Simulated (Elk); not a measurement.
# Te2Mo in Elk: the effect of functional

Crystal: Te2Mo.

```
Te Mo
1.0
     3.51820    0.00000    0.00000
    -1.75910    3.04685    0.00000
     0.00000    0.00000   13.97360
Te Mo
4 2
Direct
  0.66667 0.33333 0.37900
  0.33333 0.66667 0.87900
  0.66667 0.33333 0.12100
  0.33333 0.66667 0.62100
  0.66667 0.33333 0.75000
  0.33333 0.66667 0.25000
```

Alike in all runs:

| Item | Value |
| --- | --- |
| Program | Elk 11.2.3 (patched build) |
| Task | band structure |
| Potentials or basis | APW+lo |
| rgkmax | 8 |
| k mesh | 9 × 9 × 2 |
| Occupations | fermi-dirac, width 0.05 eV |
| Spin | no spin polarisation |

```tsv
functional	gap on the mesh (eV)
PBEsol	0.76
LDA	0.76
TB-mBJ	?
```

Problem. What does the run with functional TB-mBJ give?

Solution. gap on the mesh 0.88 eV.

Caveats: spin-orbit coupling is left out, which moves the levels of the heavy elements; some core charge leaks from the spheres; this is a model potential without an energy functional, so only levels have meaning (some runs).

A k mesh can miss the band edges.

Wall time of the runs with 6 atoms in the input: LDA band structure, 63 s; PBEsol band structure, 70 s; TB-mBJ band structure, 14 min. They ran on 8 threads of Arm Neoverse V1. Launch command: `OMP_NUM_THREADS=8 elk`. The times give a sense of scale, and aren't a controlled comparison. The hosts were shared with other jobs.
